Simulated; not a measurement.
Geometry optimisation: input, command and trajectory.

```yaml
crystal:
  lattice:
    - [-4.2268118227, 4.2268118227, 4.2268118227]
    - [4.2268118227, -4.2268118227, 4.2268118227]
    - [4.2268118227, 4.2268118227, -4.2268118227]
  atoms:
    - { symbol: Ba, position: [0.0, 0.5, 0.5] }
    - { symbol: Ba, position: [0.5, 0.0, 0.5] }
    - { symbol: Ba, position: [0.5, 0.5, 0.0] }
    - { symbol: Ba, position: [0.0, 0.0, 0.0] }
    - { symbol: Zr, position: [0.5, 0.5, 0.5] }
    - { symbol: Zr, position: [0.0, 0.0, 0.5] }
    - { symbol: Zr, position: [0.0, 0.5, 0.0] }
    - { symbol: Zr, position: [0.5, 0.0, 0.0] }
    - { symbol: O, position: [0.25, 0.5, 0.25] }
    - { symbol: O, position: [0.75, 0.0, 0.25] }
    - { symbol: O, position: [0.75, 0.5, 0.75] }
    - { symbol: O, position: [0.25, 0.0, 0.75] }
    - { symbol: O, position: [0.25, 0.25, 0.5] }
    - { symbol: O, position: [0.75, 0.75, 0.5] }
    - { symbol: O, position: [0.75, 0.25, 0.0] }
    - { symbol: O, position: [0.25, 0.75, 0.0] }
    - { symbol: O, position: [0.5, 0.75, 0.75] }
    - { symbol: O, position: [0.0, 0.25, 0.75] }
    - { symbol: O, position: [0.0, 0.75, 0.25] }
    - { symbol: O, position: [0.5, 0.25, 0.25] }
    - { symbol: F, position: [0.2492404189, 0.2536311315, -0.0001433852] }
total_charge: -1
basis:
  ecutwfc: 420
  xc_grid: 2
kpoints:
  mp_grid: { grid: [2, 2, 2], shift: [0.5, 0.5, 0.5] }
hamiltonian:
  xc: pbe
scf:
  occupations: { method: gaussian, width: 0.02 }
output:
  forces: true
  stress: false
  eigenvalues: true
  write_density: true
  write_potential: true
  elf: true
  volumetric_format: npy
relax:
  adjacent_minimum: "off"
  f_tol: 0.02
  max_steps: 60
```

```bash
dft run input.yaml --threads 4 --pin off --max-ram 8192MiB --backend cpu --events-out ev --progress --plain --runs-dir out
```

Level of theory: DFT PBE, scalar-relativistic, plane waves, PAW.

The cell holds a point defect: F interstitial, charge −1.

Of 14 frames 9 are shown, positions in Å and forces in eV/Å; the SCF threshold varies from step to step.

```xyz
21
Lattice="-4.2268 4.2268 4.2268 4.2268 -4.2268 4.2268 4.2268 4.2268 -4.2268" Properties=species:S:1:pos:R:3:forces:R:3 pbc="T T T" step=1 free_energy_over_end_meV_per_atom=175.43
Ba    4.2268    0.0000    0.0000   -0.0042    0.0044    0.0004
Ba    0.0000    4.2268    0.0000   -0.0042    0.0045    0.0004
Ba    0.0000    0.0000    4.2268   -0.0285    0.0305    2.9191
Ba    0.0000    0.0000    0.0000   -0.0253    0.0270   -2.5889
Zr    2.1134    2.1134    2.1134   -0.2585   -0.3078    0.0000
Zr    2.1134    2.1134   -2.1134    0.3079    0.2585    0.0000
Zr    2.1134   -2.1134    2.1134   -0.2846    0.2829    0.0000
Zr   -2.1134    2.1134    2.1134    0.2805   -0.2821   -0.0001
O     2.1134    0.0000    2.1134    3.3635    0.0461   -0.0301
O    -2.1134    4.2268    2.1134    0.0981   -0.0054    0.0085
O     2.1134    4.2268    2.1134   -0.1090   -0.0043    0.0086
O     2.1134    4.2268   -2.1134   -3.0178    0.0413   -0.0272
O     2.1134    2.1134    0.0000   -0.0093   -0.0043   -0.0001
O     2.1134    2.1134    4.2268    0.0042    0.0092   -0.0002
O    -2.1134    2.1134    4.2268   -0.0054    0.0055   -0.0012
O     2.1134   -2.1134    4.2268    0.0082   -0.0080    0.0009
O     4.2268    2.1134    2.1134    0.0051   -0.0978    0.0085
O     4.2268    2.1134   -2.1134   -0.0433   -3.3760   -0.0302
O     4.2268   -2.1134    2.1134    0.0040    0.1094    0.0086
O     0.0000    2.1134    2.1134   -0.0385    3.0069   -0.0271
F     0.0180   -0.0192    2.1261   -0.2429    0.2594   -0.2501
21
Lattice="-4.2268 4.2268 4.2268 4.2268 -4.2268 4.2268 4.2268 4.2268 -4.2268" Properties=species:S:1:pos:R:3:forces:R:3 pbc="T T T" step=3 free_energy_over_end_meV_per_atom=22.90
Ba    4.2271   -0.0003   -0.0007    0.0074   -0.0082   -0.0029
Ba    0.0003    4.2265   -0.0007    0.0076   -0.0078   -0.0028
Ba   -0.0009    0.0009    4.4721   -0.0159    0.0171    0.4389
Ba   -0.0009    0.0009   -0.2318   -0.0153    0.0164   -0.4419
Zr    2.0974    2.0963    2.1136   -0.3510   -0.3598    0.0082
Zr    2.1306    2.1295   -2.1132    0.3603    0.3513    0.0080
Zr    2.0948   -2.0948    2.1137   -0.3626    0.3622    0.0071
Zr   -2.0987    2.0987    2.1136    0.3496   -0.3497    0.0091
O     2.5031    0.0026    2.1096    0.1303   -0.0098    0.0006
O    -2.2388    4.2274    2.1142   -0.0481   -0.0048    0.0082
O     2.2370    4.2275    2.1142    0.0415   -0.0052    0.0083
O     1.7437    4.2293   -2.1170   -0.1583   -0.0092   -0.0004
O     2.1132    2.1147    0.0002    0.0022    0.0020   -0.0077
O     2.1122    2.1137    4.2271   -0.0014   -0.0016   -0.0067
O    -2.1141    2.1141    4.2275   -0.0073    0.0072    0.0091
O     2.1118   -2.1117    4.2266   -0.0109    0.0109   -0.0235
O     4.2262    2.2388    2.1142    0.0045    0.0482    0.0081
O     4.2243    1.7230   -2.1172    0.0092   -0.1293    0.0007
O     4.2261   -2.2369    2.1142    0.0049   -0.0412    0.0083
O    -0.0023    2.4824    2.1098    0.0086    0.1592   -0.0004
F     0.0134   -0.0143    2.1237    0.0448   -0.0478   -0.0281
21
Lattice="-4.2268 4.2268 4.2268 4.2268 -4.2268 4.2268 4.2268 4.2268 -4.2268" Properties=species:S:1:pos:R:3:forces:R:3 pbc="T T T" step=4 free_energy_over_end_meV_per_atom=20.14
Ba    4.2338   -0.0080   -0.0010   -0.0401    0.0458    0.0069
Ba    0.0074    4.2193   -0.0009   -0.0425    0.0428    0.0062
Ba   -0.0079    0.0085    4.5363    0.0362   -0.0389   -0.2272
Ba   -0.0080    0.0085   -0.3141    0.0363   -0.0388    0.2992
Zr    2.0813    2.0793    2.1157   -0.1967   -0.3404   -0.0173
Zr    2.1477    2.1457   -2.1111    0.3455    0.2027   -0.0166
Zr    2.0773   -2.0774    2.1157   -0.3573    0.3528   -0.0149
Zr   -2.0831    2.0830    2.1157    0.1879   -0.1933   -0.0191
O     2.5399    0.0023    2.1109   -0.0886    0.0076    0.0163
O    -2.2470    4.2276    2.1166    0.0164    0.0006   -0.0065
O     2.2414    4.2276    2.1167   -0.0272   -0.0001   -0.0077
O     1.7089    4.2290   -2.1160    0.1206    0.0068    0.0163
O     2.1147    2.1148    0.0019   -0.0090    0.0229   -0.0142
O     2.1123    2.1124    4.2288   -0.0239    0.0080   -0.0143
O    -2.1169    2.1169    4.2299    0.0232   -0.0221   -0.0156
O     2.1076   -2.1076    4.2277    0.0083   -0.0071   -0.0128
O     4.2261    2.2471    2.1166   -0.0005   -0.0158   -0.0064
O     4.2247    1.6862   -2.1159   -0.0072    0.0873    0.0163
O     4.2260   -2.2412    2.1167    0.0002    0.0275   -0.0077
O    -0.0021    2.5171    2.1108   -0.0064   -0.1215    0.0164
F     0.0215   -0.0229    2.1128    0.0251   -0.0267    0.0025
21
Lattice="-4.2268 4.2268 4.2268 4.2268 -4.2268 4.2268 4.2268 4.2268 -4.2268" Properties=species:S:1:pos:R:3:forces:R:3 pbc="T T T" step=6 free_energy_over_end_meV_per_atom=19.04
Ba    4.2342   -0.0081   -0.0008   -0.0291    0.0329    0.0025
Ba    0.0075    4.2190   -0.0008   -0.0306    0.0310    0.0022
Ba   -0.0084    0.0090    4.5357    0.0085   -0.0093    0.0306
Ba   -0.0083    0.0088   -0.3056    0.0073   -0.0078   -0.0151
Zr    2.0695    2.0648    2.1149    0.0460   -0.0389   -0.0080
Zr    2.1625    2.1577   -2.1119    0.0428   -0.0420   -0.0075
Zr    2.0596   -2.0598    2.1149   -0.0622    0.0593   -0.0055
Zr   -2.0737    2.0736    2.1149   -0.0597    0.0568   -0.0100
O     2.5284    0.0047    2.1112    0.0061    0.0044    0.0008
O    -2.2376    4.2289    2.1158    0.0045   -0.0052    0.0027
O     2.2283    4.2291    2.1159   -0.0108   -0.0069    0.0019
O     1.7303    4.2312   -2.1158    0.0433    0.0038    0.0015
O     2.1167    2.1146    0.0004   -0.0192    0.0172   -0.0004
O     2.1127    2.1106    4.2273   -0.0178    0.0187   -0.0004
O    -2.1189    2.1188    4.2289    0.0073   -0.0061   -0.0003
O     2.1038   -2.1039    4.2256    0.0087   -0.0075   -0.0004
O     4.2249    2.2379    2.1158    0.0048   -0.0043    0.0028
O     4.2224    1.6973   -2.1156   -0.0042   -0.0080    0.0008
O     4.2247   -2.2280    2.1159    0.0065    0.0110    0.0018
O    -0.0041    2.4954    2.1110   -0.0035   -0.0448    0.0016
F     0.0312   -0.0333    2.1162    0.0510   -0.0544   -0.0017
21
Lattice="-4.2268 4.2268 4.2268 4.2268 -4.2268 4.2268 4.2268 4.2268 -4.2268" Properties=species:S:1:pos:R:3:forces:R:3 pbc="T T T" step=7 free_energy_over_end_meV_per_atom=18.41
Ba    4.2307   -0.0037   -0.0009    0.0231   -0.0277   -0.0044
Ba    0.0035    4.2227   -0.0012    0.0256   -0.0245   -0.0037
Ba   -0.0129    0.0137    4.5438   -0.0488    0.0525   -0.0101
Ba   -0.0131    0.0140   -0.3074   -0.0469    0.0500   -0.0154
Zr    2.0683    2.0595    2.1138    0.0381    0.0663    0.0039
Zr    2.1685    2.1595   -2.1130   -0.0620   -0.0363    0.0029
Zr    2.0447   -2.0451    2.1138   -0.0173    0.0171   -0.0004
Zr   -2.0788    2.0786    2.1138   -0.0837    0.0859    0.0071
O     2.5413    0.0099    2.1103    0.0809    0.0560   -0.0048
O    -2.2383    4.2318    2.1169   -0.0024   -0.0111   -0.0033
O     2.2173    4.2330    2.1167    0.0235   -0.0234   -0.0020
O     1.7561    4.2354   -2.1164    0.0421    0.0450   -0.0050
O     2.1121    2.1200   -0.0008    0.0074   -0.0048    0.0102
O     2.1077    2.1157    4.2262    0.0056   -0.0065    0.0115
O    -2.1256    2.1258    4.2284   -0.0106    0.0102    0.0295
O     2.0969   -2.0966    4.2238   -0.0121    0.0116   -0.0079
O     4.2222    2.2390    2.1169    0.0101    0.0007   -0.0034
O     4.2175    1.6828   -2.1165   -0.0528   -0.0853   -0.0047
O     4.2210   -2.2165    2.1167    0.0224   -0.0234   -0.0018
O    -0.0080    2.4687    2.1104   -0.0417   -0.0460   -0.0051
F     0.0746   -0.0796    2.1186    0.0996   -0.1062    0.0069
21
Lattice="-4.2268 4.2268 4.2268 4.2268 -4.2268 4.2268 4.2268 4.2268 -4.2268" Properties=species:S:1:pos:R:3:forces:R:3 pbc="T T T" step=9 free_energy_over_end_meV_per_atom=8.44
Ba    4.2520   -0.0470    0.0165    0.0056    0.0800    0.0125
Ba    0.0327    4.1885   -0.0224   -0.0562    0.0098    0.0123
Ba   -0.0741    0.1153    4.4968    0.0383    0.0149    0.0952
Ba   -0.0678    0.1084   -0.2683   -0.0168    0.0763   -0.0726
Zr    2.1075    2.0892    2.1162   -0.0083    0.0110   -0.0224
Zr    2.1912    2.1456   -2.1107    0.1207    0.0822   -0.0107
Zr    1.9848   -2.0071    2.1142   -0.4272    0.2955    0.0962
Zr   -2.1429    2.1507    2.1155    0.0765   -0.1252   -0.1056
O     2.5945    0.0645    2.1116   -0.0908   -0.0081   -0.0010
O    -2.2731    4.2547    2.1142   -0.1276   -0.0609    0.0212
O     2.2175    4.2531    2.1182    0.0108    0.0090   -0.0086
O     1.8737    4.2785   -2.1185    0.0071    0.0094    0.0240
O     2.1077    2.1602   -0.0009    0.0189   -0.0012   -0.0474
O     2.1030    2.1555    4.2332    0.0174   -0.0045   -0.0027
O    -2.1600    2.1689    4.2474   -0.0148    0.0287   -0.0426
O     2.0626   -2.0536    4.2091   -0.0154    0.0315    0.0097
O     4.2144    2.2712    2.1139    0.0351    0.0912    0.0237
O     4.1837    1.5015   -2.1149    0.0612   -0.0184   -0.0021
O     4.2172   -2.1712    2.1184   -0.0099    0.0001   -0.0103
O    -0.0272    2.3165    2.1083    0.0488   -0.0828    0.0259
F     0.2084   -0.3748    2.1157    0.3265   -0.4393    0.0054
21
Lattice="-4.2268 4.2268 4.2268 4.2268 -4.2268 4.2268 4.2268 4.2268 -4.2268" Properties=species:S:1:pos:R:3:forces:R:3 pbc="T T T" step=11 free_energy_over_end_meV_per_atom=1.27
Ba    4.2316   -0.0453    0.0972    0.0193   -0.0053    0.0170
Ba    0.0060    4.1827   -0.0977    0.0022   -0.0223   -0.0158
Ba   -0.0355    0.1976    4.4771    0.0217    0.0386   -0.0084
Ba   -0.0342    0.1966   -0.2481    0.0047    0.0552    0.0109
Zr    2.1342    2.1581    2.1144   -0.0766   -0.0873   -0.0023
Zr    2.2676    2.1651   -2.1124    0.0896    0.1954   -0.0024
Zr    1.9046   -2.0286    2.1130   -0.0868    0.0301    0.0412
Zr   -2.1454    2.1751    2.1149    0.0911   -0.1515   -0.0366
O     2.4322    0.0932    2.1125   -0.0503    0.0077    0.0011
O    -2.3163    4.2762    2.1148   -0.0026   -0.0882    0.0036
O     2.2819    4.2815    2.1153   -0.0067    0.0230   -0.0045
O     1.9016    4.3104   -2.1145   -0.0486    0.0798    0.0078
O     2.1648    2.2030   -0.0136    0.0063   -0.0013   -0.0031
O     2.1636    2.2018    4.2428    0.0037   -0.0050   -0.0109
O    -2.1716    2.1961    4.2487    0.0073    0.0175    0.0308
O     2.0540   -2.0296    4.2064    0.0047    0.0213   -0.0396
O     4.2264    2.2462    2.1149    0.0233    0.0075    0.0034
O     4.1971    1.3037   -2.1142    0.1375   -0.0551    0.0010
O     4.2449   -2.1077    2.1149   -0.0329    0.0559   -0.0034
O    -0.0037    2.2325    2.1124    0.0012   -0.0155    0.0082
F     0.1019   -0.6400    2.1148   -0.1091   -0.1010    0.0021
21
Lattice="-4.2268 4.2268 4.2268 4.2268 -4.2268 4.2268 4.2268 4.2268 -4.2268" Properties=species:S:1:pos:R:3:forces:R:3 pbc="T T T" step=12 free_energy_over_end_meV_per_atom=0.18
Ba    4.2258   -0.0596    0.1274   -0.0058    0.0109    0.0071
Ba   -0.0011    4.1674   -0.1277   -0.0033    0.0152   -0.0011
Ba   -0.0044    0.2272    4.4757    0.0071    0.0372    0.0280
Ba   -0.0043    0.2271   -0.2468    0.0086    0.0362   -0.0292
Zr    2.1403    2.1712    2.1140   -0.0060   -0.0117   -0.0011
Zr    2.3234    2.1845   -2.1127   -0.1724   -0.0433   -0.0010
Zr    1.8841   -2.0441    2.1142    0.1851   -0.0558   -0.0083
Zr   -2.1405    2.1726    2.1138    0.0211   -0.0006    0.0061
O     2.3563    0.0973    2.1128   -0.0697   -0.0083    0.0015
O    -2.3185    4.2818    2.1150    0.0468    0.0391   -0.0010
O     2.3194    4.2885    2.1142   -0.0446    0.0067    0.0030
O     1.8762    4.3270   -2.1132    0.0570   -0.0299   -0.0022
O     2.1777    2.2125   -0.0188    0.0144   -0.0045   -0.0305
O     2.1774    2.2109    4.2468    0.0170   -0.0023    0.0311
O    -2.1676    2.2056    4.2501   -0.0214    0.0050    0.0389
O     2.0588   -2.0199    4.2046   -0.0186    0.0038   -0.0374
O     4.2296    2.2326    2.1146   -0.0315   -0.0249   -0.0011
O     4.2247    1.2419   -2.1126    0.0036    0.0904   -0.0046
O     4.2425   -2.0731    2.1134    0.0091   -0.0270    0.0058
O     0.0023    2.2178    2.1141    0.0064   -0.0124   -0.0015
F     0.0033   -0.7009    2.1148   -0.0032   -0.0239   -0.0026
21
Lattice="-4.2268 4.2268 4.2268 4.2268 -4.2268 4.2268 4.2268 4.2268 -4.2268" Properties=species:S:1:pos:R:3:forces:R:3 pbc="T T T" step=14 free_energy_over_end_meV_per_atom=0.00
Ba    4.2273   -0.0485    0.1217    0.0000   -0.0012    0.0012
Ba    0.0005    4.1785   -0.1209    0.0001   -0.0012   -0.0008
Ba    0.0006    0.2250    4.4738   -0.0001    0.0002    0.0019
Ba    0.0007    0.2250   -0.2454   -0.0001    0.0001   -0.0018
Zr    2.1389    2.1698    2.1140    0.0015    0.0015   -0.0003
Zr    2.3202    2.1835   -2.1128   -0.0015    0.0005    0.0001
Zr    1.9064   -2.0438    2.1140    0.0021    0.0010    0.0003
Zr   -2.1373    2.1701    2.1140   -0.0008    0.0010    0.0002
O     2.3508    0.0968    2.1136   -0.0013   -0.0014    0.0001
O    -2.3115    4.2828    2.1144   -0.0002   -0.0006   -0.0002
O     2.3134    4.2832    2.1143    0.0002   -0.0003   -0.0001
O     1.8778    4.3238   -2.1132    0.0014   -0.0012    0.0001
O     2.1733    2.2072   -0.0208    0.0007    0.0004   -0.0012
O     2.1731    2.2066    4.2488    0.0007    0.0006    0.0007
O    -2.1707    2.2063    4.2491   -0.0010    0.0007    0.0009
O     2.0559   -2.0199    4.2057   -0.0009    0.0006   -0.0007
O     4.2277    2.2270    2.1142   -0.0003    0.0010   -0.0001
O     4.2275    1.2548   -2.1130    0.0001   -0.0020   -0.0001
O     4.2291   -2.0790    2.1141   -0.0003    0.0001    0.0000
O     0.0009    2.2164    2.1139    0.0001   -0.0027   -0.0001
F     0.0009   -0.6972    2.1142   -0.0002    0.0030   -0.0001
```

The run took 110 s on 4 threads of Arm Neoverse V1, with other jobs on the host, peak memory 0.93 GiB.